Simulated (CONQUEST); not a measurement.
Runs of CONQUEST 1.3 on HgS. Symmetry: F-43m, No. 216, cubic system. Conventional cell: a = 5.852 Å, b = 5.852 Å, c = 5.852 Å, α = 90.00°, β = 90.00°, γ = 90.00°. Hg (site symmetry -43m) is surrounded by 4 S at 2.53 Å. Around S (site symmetry -43m) lie 4 Hg at 2.53 Å. Measurements of this composition are mostly on another form, of space group No. 152.

```csv
task,level,potentials or basis,spin,fixed moment (μB),cell,k mesh,smearing,solver,SCF tolerance,gap on the mesh (eV),pressure (GPa),moment (μB),largest force (eV/Å)
single point,PBE,"PseudoDojo NC PBE, SZP, grid cutoff 120 Ha","collinear, antiferromagnetic start",-,as given,5 × 5 × 4,fermi-dirac 0.05 eV,diagonalisation,1e-06,none,6.5,0.00,-
band structure,PBE,"PseudoDojo NC PBE, SZP, grid cutoff 120 Ha","collinear, antiferromagnetic start",-,as given,5 × 5 × 4,fermi-dirac 0.05 eV,diagonalisation,1e-06,-,-,0.00,-
single point,revPBE,"PseudoDojo NC PBE, DZP, multi-site functions of range 10 bohr, grid cutoff 120 Ha","collinear, ferromagnetic start",1,as given,6 × 6 × 4,methfessel-paxton of order 2 0.05 eV,diagonalisation,1e-06,-,(a),1.00,-
single point,PBE,"PseudoDojo NC PBE, SZ, linear scaling with L range 20 bohr, grid cutoff 120 Ha",off,-,"atoms moved at random, drawn with an rms of 0.05 Å",-,none (density matrix without k points),linear scaling,1e-05,-,17.9,-,0.36
single point,PBE,"PseudoDojo NC PBE, SZ, linear scaling with L range 16 bohr, grid cutoff 120 Ha",off,-,"atoms moved at random, drawn with an rms of 0.05 Å",-,none (density matrix without k points),linear scaling,1e-05,-,18.2,-,0.37
single point,PBE,"PseudoDojo NC PBE, SZ, linear scaling with L range 14 bohr, grid cutoff 120 Ha",off,-,"atoms moved at random, drawn with an rms of 0.05 Å",-,none (density matrix without k points),linear scaling,1e-05,-,19.4,-,0.38
single point,PBE,"PseudoDojo NC PBE, SZ, linear scaling with L range 18 bohr, grid cutoff 120 Ha",off,-,"atoms moved at random, drawn with an rms of 0.05 Å",-,none (density matrix without k points),linear scaling,1e-05,-,18.0,-,0.37
single point,LDA,"PseudoDojo NC LDA, SZP, grid cutoff 80 Ha",off,-,volume scaled by 1.25,5 × 5 × 4,fermi-dirac 0.1 eV,diagonalisation,1e-06,none,-8.1,-,-
single point,PBE,"PseudoDojo NC PBE, SZ, grid cutoff 120 Ha",off,-,"atoms moved at random, drawn with an rms of 0.05 Å",7 × 7 × 5,fermi-dirac 0.05 eV,diagonalisation,1e-06,none,17.1,-,0.35
single point,PW91,"PseudoDojo NC PBE, DZP, grid cutoff 80 Ha","collinear, ferromagnetic start",1,"atoms moved at random, drawn with an rms of 0.05 Å",5 × 5 × 4,fermi-dirac 0.027 eV,diagonalisation,1e-06,-,7.2,1.00,0.32
```

Fill in the values left out.

(a) 9.2.

Caveats: the basis of atomic orbitals isn't converged, which shifts pressures, moduli and gaps; the atomic basis is small (some runs); the density matrix is cut off at a finite range, which raises the energy and shifts forces and pressure (some runs); the potentials were made for another functional, which shifts forces and pressure (some runs); the total moment is fixed, so each spin has its own Fermi level (some runs); the box holds several primitive cells, so bands are folded and the points are those of the box's own zone (some runs); spin-orbit coupling is left out, which moves the levels of the heavy elements (some runs).

A k mesh can miss the band edges, and the runs leave out spin-orbit coupling on Hg.

A gap of «none» marks a metal or a gap under the smearing width.

Wall-clock times: PBE band structure, 6.4 s; LDA single point, 10 s; PBE single point (6 runs), 7.5 s to 2.9 min each; PW91 single point, 2.9 min; revPBE single point, 6.4 min. They ran on one thread of Intel Xeon 6975P-C (Granite Rapids) or Intel Xeon Platinum 8488C (Sapphire Rapids). Launch command of the longest: `Conquest`. This isn't a like-for-like benchmark. The hosts were shared, so the times are rough.
